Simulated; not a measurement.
# MgBe13: field gradients at two levels of theory

Cell: a computed structure from the Materials Project (it need not be an observed phase), taken as it stands.

Space group Fm-3c (No. 226); a = 10.0971 Å.

```
site  Wyckoff  site symmetry       x       y       z
  Mg       8a            432  0.2500  0.7500  0.7500
 Be3       8b           m-3.  0.0000  0.5000  0.5000
 Be5      96i            m..  0.1125  0.5000  0.6778
```

One atom of each set is listed; the run and its k-mesh use a cell of 28 atoms with edges of 7.14, 7.14, 7.14 Å.

First run. All values are calculated (DFT, PBE, plane waves and PAW, scalar-relativistic, 420 eV cutoff, Γ-centred 6×6×6 k-points, Fermi–Dirac smearing 0.05 eV), not measured.

```csv
site,V_zz (10²¹ V/m²),η
Be5,-0.26,0.51
```

Second run. The same atoms and settings, except that the functional is r2SCAN and the cutoff is 500 eV.

**Question.** Given the first result, estimate the second.

**Answer.** 

| site | V_zz | η | change of V_zz |
| --- | --- | --- | --- |
| Be5 | -0.24 | 0.57 | +0.02 |

No V_zz moves by more than 0.02. Sites without a gradient aren't listed.

The run finds no gap above 0.1 eV (a metal, or nearly one), so the gradients can move by 10 % or more with the k-mesh.

Of two timed runs behind this (inputs of 28 atoms), the shorter took 26 s of wall time and the longer 52 s, on one thread of Intel Xeon Platinum 8488C (Sapphire Rapids). Launch command: `dft run input.yaml --threads 1 --pin off --max-ram 2560MiB --backend cpu --events-out ev --progress --plain --runs-dir out`. The hosts were shared, so the times are rough. The program was a development build.
